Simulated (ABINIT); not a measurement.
Runs of ABINIT 10.8.3 (patched build) on TiClO. The structure is orthorhombic, space group Pmmn (No. 59). The conventional cell has a = 3.380 Å, b = 3.790 Å, c = 8.030 Å, α = 90.00°, β = 90.00°, γ = 90.00°. Ti (site symmetry mm2) is surrounded by 2 O at 1.95 Å. Around Cl (site symmetry mm2) lie 2 Ti at 2.32 Å. Around O (site symmetry mm2) lie 2 Ti at 1.95 Å. 

```tsv
task	cell	k mesh	cell freedom (optcell)	cutoff smearing ecutsm (Ha)	optimiser (ionmov)	force stop (Ha/bohr)	mesh quality	gap on the mesh (eV)	pressure (GPa)	largest force (eV/Å)
single point	as given	5 × 4 × 2	-	-	-	-	coarse	none	-5.3	1.98
single point	as given	3 × 3 × 2	-	-	-	-	coarse	none	(a)	2.04
relaxation of cell and atoms	relaxed	6 × 5 × 3	2	0.5	22	0.0002	not flagged	none	0.0	-
single point	as given	6 × 6 × 3	-	-	-	-	not flagged	none	-5.3	1.91
```

Alike in all rows: level LDA; potentials or basis JTH PAW LDA v2.0; no spin polarisation; cutoff (eV) 680; smearing fermi-dirac 0.05 eV.

Question: Fill in the values left out.

Answer: (a) -5.8.

Caveats: some runs use coarse meshes; semilocal functionals often make such compounds metallic where correlation or magnetic order opens a gap, which also shifts bond lengths; the cell's inner coordinates are idealised or old, which leaves forces on the atoms (some runs).

A k mesh can miss the band edges.

A gap of «none» marks a metal or a gap under the smearing width.

Not every run made on this cell is shown here.

Wall time of the runs with 6 atoms in the input: LDA single point (3 runs), 54 s to 4.1 min each on one thread of Arm Neoverse V1; LDA cell relaxation, 12 min on 4 MPI ranks of AMD EPYC 9R45 (Zen 5). Launch command of the longest: `mpirun --bind-to none -np 4 abinit run.abi > log 2>&1`. The times give a sense of scale, and aren't a controlled comparison. The hosts were shared with other jobs, which can slow a run.
